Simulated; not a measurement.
Two-dimensional strain map in ZrZnN2

The calculation used DFT PBE, scalar-relativistic, plane waves, PAW. Settings: plane waves to 420 eV, k-mesh 9×9×6 (Γ-centred), Gaussian smearing 0.05 eV. No spin polarisation. Energies are free energies at this smearing, counted from the undisturbed cell; pressure is positive in compression.

Zero of the scan (as given, not relaxed at this level; it stands at 2.4 GPa, and it needn't be the usual structure):

```
CELL_PARAMETERS angstrom
3.28126 0.00000 0.00000
-1.64063 2.84165 0.00000
0.00000 0.00000 5.28227
ATOMIC_POSITIONS crystal
Zr 0.00000 0.00000 0.00213
Zn 0.66667 0.33333 0.45003
N 0.33333 0.66667 0.26049
N 0.66667 0.33333 0.81732
```

The cell is strained by p along both x and y and by q along z, fractional coordinates fixed. Points are written (p, q).

Energy above the undisturbed cell in meV/atom (a dash: not computed):

```csv
p \ q,-0.050,-0.025,0.000,0.025,0.050
-0.050,228.1,168.7,132.3,115.8,116.8
-0.025,105.8,–,35.9,–,41.8
0.000,48.4,?,0.0,–,23.0
0.050,85.6,–,?,–,?
```

Q: Fill in the withheld energies.

A: (0.000, -0.025): 13.9; (0.050, 0.000): 69.8; (0.050, 0.050): 117.5.

Timing: 15 of the runs behind this (PBE single point; inputs of 4 atoms) needed 6.3 to 8.8 s of wall time each (median 7.3 s), on one thread (processor not recorded). Launch command: `dft run input.yaml --threads 1 --pin off --max-ram 1228MiB --backend cpu --events-out ev --progress --plain --runs-dir out`. The program was a development build.
